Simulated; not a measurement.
## Li interstitial in Si

Level of theory: DFT PBE, scalar-relativistic, plane waves, PAW. Run with 420 eV cutoff, 2×2×2 k-mesh, Gaussian smearing of 0.01 eV, collinear spin in charge 0 alone.

Host crystal, relaxed:

```cif
data_structure
_symmetry_space_group_name_H-M 'P 1'
_symmetry_Int_Tables_number 1
_cell_length_a 3.8679
_cell_length_b 3.8679
_cell_length_c 3.8679
_cell_angle_alpha 60.000
_cell_angle_beta 60.000
_cell_angle_gamma 60.000
_cell_volume 40.92
loop_
_atom_site_label
_atom_site_type_symbol
_atom_site_fract_x
_atom_site_fract_y
_atom_site_fract_z
_atom_site_occupancy
Si1 Si 0.75000 0.75000 0.75000 1
Si2 Si 0.50000 0.50000 0.50000 1
```

Supercell of 16 atoms, rows in host cell vectors: 0 -2 2; 0 0 2; -2 0 2. Atoms relax at the host's cell from a start displaced at random by 0.06 Å near the defect, so other minima may exist. The cell is small, so energies carry finite-size errors of tenths of an eV. The host's Kohn–Sham gap is 0.61 eV.

Starting moments were lost in some runs.

Defect: Li interstitial, charge 0.

Command:

```bash
dft run input.yaml --threads 4 --pin off --max-ram 8192MiB --backend cpu --events-out ev --progress --plain --runs-dir out
```

The input:

```yaml
crystal:
  lattice:
    - [0.0, 5.4700937642, -5.4700937642]
    - [5.4700937642, 5.4700937642, 0.0]
    - [5.4700937642, 0.0, -5.4700937642]
  atoms:
    - { symbol: Si, position: [0.1468749439, 0.111386079, 0.1199590053], spin: 0.091 }
    - { symbol: Si, position: [0.1287382931, 0.6199429616, 0.1301132759], spin: 0.091 }
    - { symbol: Si, position: [0.6033800819, 0.1400625579, 0.1414376633], spin: 0.091 }
    - { symbol: Si, position: [0.625, 0.625, 0.125] }
    - { symbol: Si, position: [0.1173391558, 0.1251864654, 0.63000159], spin: 0.091 }
    - { symbol: Si, position: [0.125, 0.625, 0.625] }
    - { symbol: Si, position: [0.625, 0.125, 0.625] }
    - { symbol: Si, position: [0.625, 0.625, 0.625] }
    - { symbol: Si, position: [0.2511900532, 0.7244754285, 0.2559114424], spin: 0.091 }
    - { symbol: Si, position: [0.25, 0.25, 0.25] }
    - { symbol: Si, position: [0.7612349139, 0.7498710984, 0.2487890731], spin: 0.091 }
    - { symbol: Si, position: [0.7595288368, 0.2537410979, 0.2349662597], spin: 0.091 }
    - { symbol: Si, position: [0.2498605999, 0.757167738, 0.7443552287], spin: 0.091 }
    - { symbol: Si, position: [0.2534155718, 0.2223069634, 0.765031167], spin: 0.091 }
    - { symbol: Si, position: [0.75, 0.75, 0.75] }
    - { symbol: Si, position: [0.7299629689, 0.2567081685, 0.7553130819], spin: 0.091 }
    - { symbol: Li, position: [0.0015039186, -0.0019339936, -0.0038619325], spin: 0.091 }
  host:
    lattice:
      - [0.0, 2.7350468821, 2.7350468821]
      - [2.7350468821, 0.0, 2.7350468821]
      - [2.7350468821, 2.7350468821, 0.0]
    atoms:
      - { symbol: Si, position: [0.75, 0.75, 0.75] }
      - { symbol: Si, position: [0.5, 0.5, 0.5] }
basis:
  ecutwfc: 420
  xc_grid: 2
kpoints:
  mp_grid: { grid: [2, 2, 2], shift: [0.0, 0.0, 0.0] }
hamiltonian:
  xc: pbe
scf:
  occupations: { method: gaussian, width: 0.01 }
output:
  forces: true
  stress: false
  eigenvalues: true
  populations: true
  charged_corrections:
    defect_position: [0.0, 0.0, 0.0]
    epsilon: [[12.9823, 0.0, 0.0], [0.0, 12.9823, 0.0], [0.0, 0.0, 12.9823]]
magnetization:
  spin_polarized: true
relax:
  adjacent_minimum: "off"
  f_tol: 0.025
  max_steps: 45
```

From the output:

```
Warning: RAYON_NUM_THREADS=4 ignored (pool sized by the plan → 4); use --threads N
Crystal: 17 atoms, lattice volume = 327.351 Å³
Basis set: ecut = 420 eV, 6375 PW (Γ), exchange–correlation on 108×108×108 points (8 copies of the dense FFT grid, shifted against one another)
Bands: 52, of which v1, the nominal top of the filled ones, is band 34 counted from 1 (33 counted from 0)
Symmetry: 1 space group operations
Space group: P1 (ITA 1), of the structure as read, at distance tolerance 6.9e-5 Å
k-points: 8
relax step   1: F+E_penalty+E_count = -10375.16152699 eV  Δ(F+E_penalty+E_count) = +0.000e0 eV  max|allowed force component| = 1.963e0 eV/Å  Δτ_max = 0.0000 Å
relax step   2: F+E_penalty+E_count = -10375.82430495 eV  Δ(F+E_penalty+E_count) = -6.628e-1 eV  max|allowed force component| = 5.096e-1 eV/Å  Δτ_max = 0.1395 Å
relax step   3: F+E_penalty+E_count = -10375.90372254 eV  Δ(F+E_penalty+E_count) = -7.942e-2 eV  max|allowed force component| = 5.743e-2 eV/Å  Δτ_max = 0.0769 Å
relax step   4: F+E_penalty+E_count = -10375.90480702 eV  Δ(F+E_penalty+E_count) = -1.084e-3 eV  max|allowed force component| = 3.778e-2 eV/Å  Δτ_max = 0.0118 Å
relax step   5: F+E_penalty+E_count = -10375.90217044 eV  Δ(F+E_penalty+E_count) = +2.637e-3 eV  max|allowed force component| = 8.410e-2 eV/Å  Δτ_max = 0.0158 Å
relax step   6: F+E_penalty+E_count = -10375.90523921 eV  Δ(F+E_penalty+E_count) = -4.322e-4 eV  max|allowed force component| = 7.416e-3 eV/Å  Δτ_max = 0.0042 Å
relax step   7: F+E_penalty+E_count = -10375.90526984 eV  Δ(F+E_penalty+E_count) = -3.063e-5 eV  max|allowed force component| = 3.335e-3 eV/Å  Δτ_max = 0.0011 Å
relax step   8: F+E_penalty+E_count = -10375.90528302 eV  Δ(F+E_penalty+E_count) = -1.317e-5 eV  max|allowed force component| = 1.914e-3 eV/Å  Δτ_max = 0.0015 Å
SCF converged after 4 iterations
Free energy (F): -10375.905283 eV
E sigma→0 (E₀):  -10375.905283 eV
Fermi energy:    6.898096 eV
```

The relaxation gained 0.74 eV in 8 steps. Time: 52 s on 4 threads of Arm Neoverse V1 (shared host), peak memory 0.94 GiB.